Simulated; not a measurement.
Debugging a calculation of SnS₂

The input below was meant for crystalline SnS₂, with PBE, plane waves and PAW.

```yaml
crystal:
  lattice:
    - [3.6758468805, 0.0, 0.0]
    - [-1.8379234402, 3.1833767789, 0.0]
    - [0.0, 0.0, 12.33894862]
  atoms:
    - { symbol: Sn, position: [0.3333333333, 0.6666666667, 0.62501007] }
    - { symbol: Sn, position: [0.6666666667, 0.3333333333, 0.12501007] }
    - { symbol: S, position: [0.6666666667, 0.3333333333, 0.74340412] }
    - { symbol: S, position: [0.3333333333, 0.6666666667, 0.24340412] }
    - { symbol: S, position: [0.0, 0.0, 0.00658781] }
    - { symbol: S, position: [0.0, 0.0, 0.50658781] }
basis:
  ecutwfc: 420
kpoints:
  mp_grid: { grid: [12, 12, 4] }
hamiltonian:
  xc: pbe
scf:
  occupations: { method: gaussian, width: 0.02 }
  max_iter: 3
output:
  forces: true
  stress: true
  eigenvalues: true
```

Command:

```bash
dft run input.yaml --threads 1 --pin off --max-ram 2560MiB --backend cpu --events-out ev --progress --plain --runs-dir out
```

The program printed (HF is the Harris–Foulkes energy, dr2 the density residual in eV):

```text
Pseudopotential: Sn, paw, valence charge 14, recommended cutoff 420 eV (normal)
Pseudopotential: S, paw, valence charge 6, recommended cutoff 420 eV (normal)
Crystal: 6 atoms, lattice volume = 144.386 Å³
Basis set: ecut = 420 eV, 2837 PW (Γ), exchange–correlation on 50×50×180 points (8 copies of the dense FFT grid, shifted against one another)
Bands: 32, of which v1, the nominal top of the filled ones, is band 26 counted from 1 (25 counted from 0)
Symmetry: 12 space group operations
Space group: P63mc (ITA 186), of the structure as read, at distance tolerance 5.2e-5 Å
k-points: 57 of 576 (time reversal used)
Initial density: superposition of atomic densities, corrected by the library's trained network
SCF iter   1: HF=-15658.912407 eV  Δρ=1.16e-3  dr2=1.29e-3
SCF iter   2: HF=-15658.912131 eV  Δρ=6.28e-4  dr2=2.93e-4
SCF iter   3: HF=-15658.912451 eV  Δρ=1.01e-4  dr2=8.45e-6
Error: did not converge after 3 iterations: dr2 = 8.45e-6 (threshold 1.00e-7), under the density mixer `msr1`, which `scf.mixing.algorithm: auto` chose by the deck's other keys (type `scf.mixing.algorithm: msr1` to keep it); raise `scf.max_iter`, which need not help a stalled SCF …
```

Problem. Name the fault and the cure.

Solution. The fault is too few SCF iterations allowed. The limit came before the density residual met its threshold. The cure is a higher or no limit.

Mended input, as a difference:

```diff
 scf:
-  max_iter: 3
```

With the mended input the run converges and gives a pressure of 2.19 GPa, a largest force of 0.233 eV/Å, a gap on the mesh of 1.43 eV.

Time of the mended run: 51 s on 1 thread of Intel(R) Xeon(R) Processor @ 2.50GHz (Skylake/Cascade Lake) (shared host), peak memory 0.49 GiB.

This form isn't the usual stable structure of the compound.